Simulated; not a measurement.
## NbN at 3 GPa (stress–strain coefficients): relaxed-ion elastic tensor

All numbers below come from DFT PBE, scalar-relativistic, plane waves, PAW. Cutoff 420 eV, 18×18×8 k-points (Γ-centred), Fermi-Dirac smearing of 0.15 eV. No spin polarisation.

The cell, relaxed at 3 GPa:
```
CELL_PARAMETERS angstrom
2.97555 0.00000 0.00000
-1.48778 2.57691 0.00000
0.00000 0.00000 5.54844
ATOMIC_POSITIONS crystal
Nb 0.33333 0.66667 0.25000
Nb 0.66667 0.33333 0.75000
N 0.00000 0.00000 0.00000
N 0.00000 0.00000 0.50000
```

In a metal, frequencies and elastic constants depend on the k mesh and the smearing, soft modes and shear constants most.

Question: Give the relaxed-ion elastic constants (GPa, Voigt order xx yy zz yz xz xy, on the axes of the cell above).

Answer:
```
597.8 211.5 173.6   0.0   0.0   0.0
211.5 597.8 173.6   0.0   0.0   0.0
173.6 173.6 636.3   0.0   0.0   0.0
  0.0   0.0   0.0 196.2   0.0   0.0
  0.0   0.0   0.0   0.0 196.2   0.0
  0.0   0.0   0.0   0.0   0.0 193.1
```

Question: Is the crystal stable against homogeneous strain?

Answer: Yes: the least eigenvalue of the tensor is 193.1 GPa.

Question: And the moduli of a polycrystal (Hill averages)?

Answer: B = 328 GPa, G = 202 GPa, E = 502 GPa, ν = 0.24.

This form isn't the usual stable structure of the compound at low pressure.

Cost: 1 run of about 4.9 core-minutes, on Intel Xeon Platinum 8488C (Sapphire Rapids) (shared hosts).